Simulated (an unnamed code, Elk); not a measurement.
## YSe by two all-electron programs

```xyz
2
Lattice="0.0000 2.8784 2.8784 2.8784 0.0000 2.8784 2.8784 2.8784 0.0000" Properties=species:S:1:pos:R:3 pbc="T T T"
Y     2.8784    2.8784    2.8784
Se    0.0000    0.0000    0.0000
```

Atoms are numbered in the order listed.

Structure from Materials Project entry mp-2637 (possibly hypothetical), not relaxed further.

Spin polarisation is left out, and whether a magnetic state lies lower isn't shown here.

All numbers are computed: DFT, PBE, all-electron LAPW, scalar-relativistic (unnamed code); DFT, PBE, all-electron APW+lo, Dirac cores, scalar-relativistic bands (Elk 11.2.3 with local patches).

For LAPW: a Γ-centred 11×11×11 k mesh, Fermi–Dirac smearing of 0.03 eV, basis error target 0.5 meV/atom, no spin polarisation. Elk uses a Γ-centred 9×9×9 k mesh, Fermi–Dirac smearing of 0.0272 eV, R·Kmax = 8 on the mean sphere radius, lmax = 10.

Levels are in eV from the Fermi level of each run, named by the unnamed code's filling and matched by band index.

**Question.** Give the gap or its absence and band levels at some symmetry points as each program finds them.

**Answer.** Gap: none: with an odd electron count and no spin polarisation the bands can't all be full, a metal in this set-up (spin order or a larger cell could open a gap).
```tsv
quantity	unnamed code	Elk	difference
third level below zero at L (0.500, 0.500, 0.500)	-6.792	-6.826	-0.034
highest filled level at L (0.500, 0.500, 0.500)	-4.831	-4.863	-0.032
lowest empty level at L (0.500, 0.500, 0.500)	1.712	1.689	-0.023
third empty level at L (0.500, 0.500, 0.500)	2.270	2.244	-0.026
third level below zero at U (0.625, 0.250, 0.625)	-5.265	-5.297	-0.032
highest filled level at U (0.625, 0.250, 0.625)	-0.504	-0.538	-0.034
lowest empty level at U (0.625, 0.250, 0.625)	2.572	2.543	-0.029
third empty level at U (0.625, 0.250, 0.625)	2.835	2.811	-0.024
third level below zero at W (0.500, 0.250, 0.750)	-5.121	-5.154	-0.033
highest filled level at W (0.500, 0.250, 0.750)	-5.038	-5.071	-0.033
lowest empty level at W (0.500, 0.250, 0.750)	0.835	0.804	-0.031
third empty level at W (0.500, 0.250, 0.750)	2.277	2.249	-0.028
```

**Question.** How closely do the listed levels (all under 8 eV) agree, and where least?

**Answer.** On average within 30 meV; the largest difference is 34 meV, for the third level below zero at L (0.500, 0.500, 0.500). Mesh, smearing or basis can differ between the runs, so the differences give a measure of numerical error and don't rank the programs.

Wall-clock times with 2 atoms in the input: unnamed code, 21 s, on one thread (processor not recorded). The unnamed code was a development build.
